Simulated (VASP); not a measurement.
# Infrared activities and static dielectric tensor: wide smearing on an insulator

Each of these inputs has this fault, where another one for the same material works. The last column compares the two results.

| Material | Functional | What happens |
|---|---|---|
| PbTe, Fm-3m (no. 225) | PBE | ion-clamped dielectric constant, mean 245.3 in place of 26.81; Born charges off by up to 2.650 e |
| SiC, F-43m (no. 216) | PBEsol | ion-clamped dielectric constant, mean 21.65 in place of 7.11; static dielectric constant, mean 25.3 in place of 10.45 |
| KZnF₃, Pm-3m (no. 221) | PBEsol | ion-clamped dielectric constant, mean 3.458 in place of 2.404; optical frequencies off by up to 12.6 cm⁻¹ |
| GaP, F-43m (no. 216) | PBEsol | ion-clamped dielectric constant, mean 486.8 in place of 11.51; static dielectric constant, mean 487.8 in place of 13.67 |
| CdSe, P6_3mc (no. 186) | LDA | ion-clamped dielectric constant, mean 19.6 in place of 15.44; Born charges off by up to 0.533 e |
| BN, F-43m (no. 216) | PBEsol | ion-clamped dielectric constant, mean 22.98 in place of 4.631; static dielectric constant, mean 25.32 in place of 6.888 |
| BAs, F-43m (no. 216) | PBEsol | ion-clamped dielectric constant, mean 269.4 in place of 10; static dielectric constant, mean 270.2 in place of 10.1 |
| Li₂O, Fm-3m (no. 225) | PBEsol | high-frequency dielectric tensor off by up to 2.6 % of the largest value; Born charges off by up to 0.053 e |

The input for PbTe that works:

INCAR:
```
SYSTEM = TePb
PREC = Accurate
ENCUT = 310
EDIFF = 1E-8
ISMEAR = 0
SIGMA = 0.02
LREAL = .FALSE.
LASPH = .TRUE.
ALGO = Normal
NELM = 120
LWAVE = .FALSE.
LCHARG = .FALSE.
GGA = PE
IBRION = 8
NSW = 1
LEPSILON = .TRUE.
KPAR = 2
```

KPOINTS:
```
Automatic mesh
0
Gamma
  8 8 8
  0 0 0
```

POSCAR:
```
TePb
1.0
    0.0000000000      3.2847186059      3.2847186059
    3.2847186059      0.0000000000      3.2847186059
    3.2847186059      3.2847186059      0.0000000000
Pb Te
1 1
Direct
    0.0000000000      0.0000000000      0.0000000000
    0.5000000000      0.5000000000      0.5000000000
```

Commands:
```
cat potpaw_PBE.64/Pb_d/POTCAR potpaw_PBE.64/Te/POTCAR > POTCAR
mpirun -np 2 vasp_std > vasp.out
```

Changes against the working input:
```
- ISMEAR = 0
- SIGMA = 0.02
+ ISMEAR = -1
+ SIGMA = 1.0
```

The working inputs serve as the yardstick here. Their own meshes and cutoffs needn't be converged.

Cost: 24 timed runs behind this (inputs of 2 to 5 atoms) took 44 s to 3.1 h of wall time each (median 2.6 min), on 2 to 4 MPI ranks of various AMD EPYC and Intel Xeon processors. Among them: PBEsol relaxation (6 runs, 2 to 5 atoms), 7.7 to 90 min each on 2 to 4 MPI ranks; PBE relaxation (2 atoms), 54 min on 2 MPI ranks; LDA relaxation (4 atoms), 3.1 h on 4 MPI ranks. Each time covers all that its run computed. The hosts were shared with other jobs.
